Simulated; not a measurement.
Stress against strain in TiRh

```
CELL_PARAMETERS angstrom
2.98800 0.00000 0.00000
0.00000 2.98800 0.00000
0.00000 0.00000 3.35000
ATOMIC_POSITIONS crystal
Ti 0.50000 0.50000 0.50000
Rh 0.00000 0.00000 0.00000
```

Atom numbers follow the list: Ti1, Rh2.

The cell comes from COD entry 1523124, which wasn't checked; take it as a given geometry.

Spin polarisation is left out, and whether a magnetic state lies lower isn't shown here.

Theory: DFT, PBEsol, all-electron LAPW, scalar-relativistic.

Numerical set-up: a Γ-centred 11×11×10 k mesh, Fermi–Dirac smearing of 0.05 eV, basis error target 1 meV/atom, no spin polarisation.

The strain is applied along the Cartesian axes of the cell as listed (γ is the engineering shear, twice εxy = εyz = εzx). Fractional coordinates are held (clamped ions).

σ is the change of stress from the unstrained cell, whose pressure is -6.73 GPa (positive in compression); in σ tension is positive, so slopes are stress–strain coefficients at that pressure. In a metal the k mesh adds noise.

Only quantities that a quadratic follows smoothly over the whole series are listed; rougher ones are left out.

| γ | σxy (GPa) | σyz (GPa) |
| --- | --- | --- |
| -0.0200 | -1.09 | -1.11 |
| -0.0100 | -0.54 | -0.54 |
| 0.0000 | 0.00 | 0.00 |
| 0.0200 | 1.01 | 1.03 |

**Question.** Fit the series and read off the stiffness at zero strain.

**Answer.** Least-squares fits y = p0 + p1 x + p2 x² to the rows give σxy (GPa): p1 = 52.5, p2 = -95; σyz (GPa): p1 = 53.5, p2 = -100.

**Question.** One run, at γ = 0.0100, is withheld. Predict its row.

**Answer.** The fits give 0.51, 0.53; the run gave 0.51, 0.52.

Timing: 5 timed runs behind this (inputs of 2 atoms) needed 19 to 44 s of wall time each (median 40 s), on one thread of Intel Xeon 6975P-C (Granite Rapids). Launch command: `dft run input.yaml --threads 1 --pin off --max-ram 3072MiB --backend cpu --events-out ev --progress --plain --runs-dir out`. The hosts were shared, so the times are rough. The program was a development build.
